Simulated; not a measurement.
**HfPbO3: band structure with r2SCAN**

HfPbO3:

```
Pb Hf O
1.0
     4.15548    0.00000    0.00000
     0.00000    4.15548    0.00000
     0.00000    0.00000    4.15548
Pb Hf O
1 1 3
Direct
  0.00000 0.00000 0.00000
  0.50000 0.50000 0.50000
  0.50000 0.50000 0.00000
  0.50000 0.00000 0.50000
  0.00000 0.50000 0.50000
```

The cell comes from a database or a generator and needn't be the stable form of this composition.

```json
{"Program": "unnamed code", "Task": "band structure", "Functional": "r2SCAN", "Potentials or basis": "all-electron LAPW, scalar-relativistic", "Cutoff": "397 eV (chosen from the basis error)", "Basis error allowed": "0.002 eV/atom", "k mesh": "7 × 7 × 7", "Occupations": "fermi-dirac, width 0.05 eV", "Spin": "no spin polarisation"}
```

```yaml
Pressure: -2.9 GPa
Band_gap_on_the_k_mesh: 3.17 eV, indirect (least direct gap 3.25 eV)
Band_gap_along_the_path: 2.88 eV, indirect (least direct gap 2.90 eV)
```

Levels at the corners of the path, in eV from the valence-band top:
```csv
point,band 54,band 55,band 56,band 57,band 58,band 59,band 60,band 61
Γ,-0.97,-0.42,-0.42,-0.42,4.77,4.77,4.77,7.00
X,-1.20,-0.45,-0.45,-0.02,2.88,4.83,5.72,5.72
M,-2.01,-1.53,-1.03,0.00,4.90,4.94,4.94,7.05
Γ,-0.97,-0.42,-0.42,-0.42,4.77,4.77,4.77,7.00
R,-3.91,-0.03,-0.03,-0.03,6.25,6.25,6.25,8.54
X,-1.20,-0.45,-0.45,-0.02,2.88,4.83,5.72,5.72
```

It took 24 s on 4 threads of AMD EPYC 7R13 Processor (Zen 3), with other jobs on the host, peak memory 0.77 GiB.

Caveat: spin-orbit coupling is left out, which as a rule narrows the gap of such compounds by several tenths of an eV; the mesh misses the band edges, which the band path finds closer together. r2SCAN opens gaps a little over a GGA but as a rule still falls short of measured ones.
